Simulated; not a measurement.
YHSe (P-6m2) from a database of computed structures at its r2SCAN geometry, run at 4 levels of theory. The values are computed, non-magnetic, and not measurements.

The LDA input:
```yaml
crystal:
  lattice:
    - [3.8389301533, 0.0, 0.0]
    - [-1.9194650767, 3.3246110361, 0.0]
    - [0.0, 0.0, 3.9187510057]
  atoms:
    - { symbol: "Y", position: [0.0, 0.0, 0.0] }
    - { symbol: H, position: [0.3333333333, 0.6666666667, 0.0] }
    - { symbol: Se, position: [0.6666666667, 0.3333333333, 0.5] }
kpoints:
  mp_grid: { grid: [12, 12, 6] }
  band_path:
    path:
      - [0.0, 0.0, 0.0]
      - [0.5, 0.0, 0.0]
      - [0.3333333333, 0.3333333333, 0.0]
      - [0.0, 0.0, 0.5]
      - [0.5, 0.0, 0.5]
      - [0.3333333333, 0.3333333333, 0.5]
    npoints: 1
hamiltonian:
  xc: lda
scf:
  occupations: { method: fixed }
  n_extra_bands: 4
output:
  forces: true
  stress: true
  eigenvalues: true
```

Main results, then, where recorded, the levels near the gap in eV from the Fermi energy (columns number the bands from 0), one row a point of the path (Γ, M, K, A, L, H):
```
Crystal: 3 atoms, lattice volume = 50.015 Å³
Symmetry: 12 space group operations
Space group: P-6m2 (ITA 187)
```
```
Basis set: ecut = 420 eV, 961 PW (Γ)
k-points: 76 of 864 (time reversal used)
SCF converged after 6 iterations
Free energy (F): -9149.081040 eV
Fermi energy:    10.168889 eV
--- Stress (GPa, compression-positive) ---
       -5.281901       0.000000       0.000000
        0.000000      -5.281901       0.000000
        0.000000       0.000000      -6.209033
  P = ⅓ Tr σ = -5.5909 GPa (-55.909 kbar)
```
```tsv
band_10	band_11	band_12	band_13	band_14	band_15	band_16
-3.581	-1.684	-1.547	-1.547	1.381	3.742	3.742
-5.273	-2.382	-2.114	-1.437	2.676	3.295	4.271
-4.468	-3.961	-2.356	-0.715	2.041	2.705	3.081
-6.269	-1.130	-1.130	0.000	1.746	1.746	3.676
-3.907	-3.640	-3.119	-2.300	3.551	4.790	4.871
-3.955	-3.590	-3.013	-2.485	3.923	4.237	5.054
```

LDA gives an indirect gap of 1.38 eV, from A to Γ; the least direct gap is 1.75 eV at A.

PBE+SOC. Against the first input these blocks differ (the band path and keys that only write files left aside):
```yaml
hamiltonian:
  xc: pbe
scf:
  occupations: { method: fixed }
  n_extra_bands: 8
magnetization:
  noncollinear: true
  spin_orbit: true
```

```
Basis set: ecut = 420 eV, 961 PW (Γ)
k-points: 76 of 864 (time reversal used)
SCF converged after 8 iterations
Free energy (F): -9338.876315 eV
Fermi energy:    10.363409 eV
--- Stress (GPa, compression-positive) ---
        0.281162       0.000000       0.000000
        0.000000       0.281162       0.000000
        0.000000       0.000000       0.008214
  P = ⅓ Tr σ = 0.1902 GPa (1.902 kbar)
```
```tsv
band_20	band_21	band_22	band_23	band_24	band_25	band_26	band_27	band_28	band_29	band_30	band_31	band_32	band_33
-3.538	-3.538	-1.758	-1.758	-1.408	-1.408	-1.355	-1.355	1.547	1.547	3.863	3.863	3.909	3.909
-5.194	-5.194	-2.321	-2.321	-2.061	-2.061	-1.347	-1.347	2.783	2.783	3.440	3.440	4.424	4.424
-4.430	-4.412	-3.939	-3.784	-2.273	-2.264	-0.763	-0.611	2.189	2.217	2.856	2.880	3.220	3.249
-6.185	-6.185	-1.191	-1.191	-0.931	-0.931	0.000	0.000	1.882	1.882	1.942	1.942	3.788	3.788
-3.834	-3.834	-3.541	-3.541	-3.124	-3.124	-2.199	-2.199	3.724	3.724	4.931	4.931	5.011	5.011
-3.939	-3.769	-3.550	-3.454	-3.063	-2.987	-2.516	-2.316	4.133	4.138	4.393	4.436	5.214	5.217
```

The PBE+SOC gap is indirect, 1.55 eV (A to Γ), below the direct gap of 1.88 eV at A. The mean pressure at these positions is +0.19 GPa, compression counted positive.

Q: In the first input these blocks are replaced (the band path and keys that only write files left aside):
```yaml
kpoints:
  mp_grid: { grid: [6, 6, 4] }
hamiltonian:
  xc: hse06
```
What comes out?

A:
```
Basis set: ecut = 420 eV, 961 PW (Γ)
k-points: 21 of 144 (time reversal used)
Exchange kernel: α = 0.2500, screened, ω = 0.2079 Å⁻¹, Wigner–Seitz truncation, v(0) = 1041.9028 eV·Å³, q-mesh 6×6×4
hybrid outer 1: dexx = +8.954e-3 eV, tail = 5.22e-5 eV
hybrid outer 2: dexx = +5.724e-7 eV, tail = 1.50e-8 eV, Δε = 3.63e-3 eV
hybrid SCF converged: 2 outer / 11 inner (+3 warm-up)
Free energy (F): -9342.361031 eV
Fermi energy:    9.912327 eV
--- Stress (GPa, compression-positive) ---
       -0.795528       0.000000       0.000000
        0.000000      -0.795528       0.000000
        0.000000       0.000000      -0.959967
  P = ⅓ Tr σ = -0.8503 GPa (-8.503 kbar)
```
```tsv
band_10	band_11	band_12	band_13	band_14	band_15	band_16
-3.899	-1.762	-1.521	-1.521	2.308	4.840	4.840
-5.782	-2.443	-2.240	-1.518	3.552	4.434	5.484
-4.952	-4.247	-2.426	-0.749	3.054	3.771	4.179
-6.885	-1.123	-1.123	0.000	2.737	2.737	4.786
-4.164	-3.916	-3.559	-2.390	4.636	6.078	6.169
-4.174	-3.861	-3.436	-2.725	5.018	5.562	6.346
```
The HSE06 gap is indirect, 2.31 eV (A to Γ), below the direct gap of 2.74 eV at A. At this geometry HSE06 finds -0.9 GPa, compression counted positive: its own equilibrium volume is smaller. The stress of a hybrid is loosely converged here.

Q: In the first input these blocks are replaced (the band path and keys that only write files left aside):
```yaml
kpoints:
  mp_grid: { grid: [6, 6, 4] }
hamiltonian:
  xc: hse06
scf:
  occupations: { method: fixed }
  n_extra_bands: 8
magnetization:
  noncollinear: true
  spin_orbit: true
output:
  eigenvalues: true
```
What comes out?

A:
```
Basis set: ecut = 420 eV, 961 PW (Γ)
k-points: 21 of 144 (time reversal used)
Exchange kernel: α = 0.2500, screened, ω = 0.2079 Å⁻¹, Wigner–Seitz truncation, v(0) = 1041.9028 eV·Å³, q-mesh 6×6×4
hybrid outer 1: dexx = +8.970e-3 eV, tail = 5.40e-5 eV
hybrid outer 2: dexx = +3.865e-7 eV, tail = 1.38e-7 eV, Δε = 2.84e-3 eV
hybrid SCF converged: 2 outer / 10 inner (+5 warm-up)
Free energy (F): -9340.644420 eV
Fermi energy:    9.928485 eV
```
```tsv
band_20	band_21	band_22	band_23	band_24	band_25	band_26	band_27	band_28	band_29	band_30	band_31	band_32	band_33
-3.914	-3.914	-1.919	-1.919	-1.517	-1.517	-1.425	-1.425	2.293	2.293	4.801	4.801	4.849	4.849
-5.800	-5.800	-2.500	-2.500	-2.241	-2.241	-1.512	-1.512	3.536	3.536	4.420	4.420	5.468	5.468
-4.983	-4.960	-4.353	-4.185	-2.450	-2.439	-0.843	-0.675	3.024	3.054	3.748	3.766	4.148	4.182
-6.902	-6.902	-1.294	-1.294	-1.006	-1.006	0.000	0.000	2.692	2.692	2.754	2.754	4.734	4.734
-4.202	-4.202	-3.924	-3.924	-3.578	-3.578	-2.397	-2.397	4.620	4.620	6.064	6.064	6.155	6.155
-4.301	-4.112	-3.920	-3.813	-3.496	-3.413	-2.845	-2.633	5.001	5.004	5.525	5.570	6.331	6.336
```
The HSE06+SOC gap is indirect, 2.29 eV (A to Γ), below the direct gap of 2.69 eV at A.

Small level splittings and stresses of the hybrids carry the error of their coarser meshes.

Totals of different functionals, or with and without spin-orbit coupling, can't be compared.

Only the levels marked +SOC include spin-orbit coupling.

The meshes of the hybrids are coarse, so their gaps aren't converged to the digits shown.

Cost: 7 timed runs behind this (inputs of 3 atoms) needed 6.7 s to 7.7 min of wall time each (median 35 s), on 2 threads of Arm Neoverse N1. Among them: LDA single point, 6.7 s; PBE band structure, 9.2 s; PBE relaxation, 19 s; r2SCAN relaxation, 46 s; HSE06 single point, 99 s. Launch command: `dft run input.yaml --threads 2 --pin off --max-ram 2211MiB --backend cpu --events-out ev --progress --plain --runs-dir out`. Each time covers all that its run computed. The hosts were shared, and the program was a development build.
